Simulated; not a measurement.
Cu3Ge:

```
Ge Cu
1.0
     2.72837    0.00000    0.00000
    -1.36419    2.36284    0.00000
     0.00000    0.00000    8.26948
Ge Cu
1 3
Direct
  0.00000 0.00000 0.00000
  0.66667 0.33333 0.25769
  0.66667 0.33333 0.74231
  0.00000 0.00000 0.50000
```

The cell comes from a database or a generator and needn't be the stable form of this composition.

- Program: an electronic-structure code
- Task: single point
- Functional: PBEsol
- Potentials or basis: built-in PAW
- Cutoff: 420 eV (not typed: the program's choice for these potentials)
- k mesh: 11 × 11 × 4
- Occupations: fermi-dirac, width 0.05 eV
- Spin: no spin polarisation

On this cell: pressure -5.6 GPa; largest force 0.034 eV/Å; band gap on the k mesh none (metal or under the smearing width).

The same run follows on a disturbed copy (atoms moved at random, drawn with an rms of 0.05 Å):

```
CELL_PARAMETERS angstrom
2.72837 0.00000 0.00000
-1.36419 2.36284 0.00000
0.00000 0.00000 8.26948
ATOMIC_POSITIONS crystal
Ge 0.99973 0.99934 0.00477
Cu 0.67292 0.33317 0.25922
Cu 0.65143 0.31195 0.73622
Cu 0.99227 0.00499 0.50442
```

Question: What changes?

Answer: The energy (extrapolated to zero smearing) moves by +6.0 meV/atom; pressure -5.0 GPa; largest force 0.463 eV/Å; band gap on the k mesh none (metal or under the smearing width).

Forces on the atoms (eV/Å):
```
Ge   0.003 -0.012 -0.232
Cu  -0.040  0.018  0.164
Cu  -0.022  0.074  0.456
Cu   0.059 -0.081 -0.389
```

Stress tensor (GPa, compression positive):
```
-4.68 -0.21  0.09
-0.21 -5.27  0.36
 0.09  0.36 -5.19
```

Caveats: the PAW data sets come from PBE, with cores solved anew for the run's functional, which leaves a small shift of forces and pressure.

Of two timed runs behind this (PBEsol single point; inputs of 4 atoms), the shorter took 9.8 s of wall time and the longer 67 s, on one thread of Intel Xeon at 2.3 GHz. Launch command: `dft run input.yaml --threads 1 --pin off --max-ram 3584MiB --backend cpu --events-out ev --progress --plain --runs-dir out`. The hosts were shared with other jobs. The program was a development build.
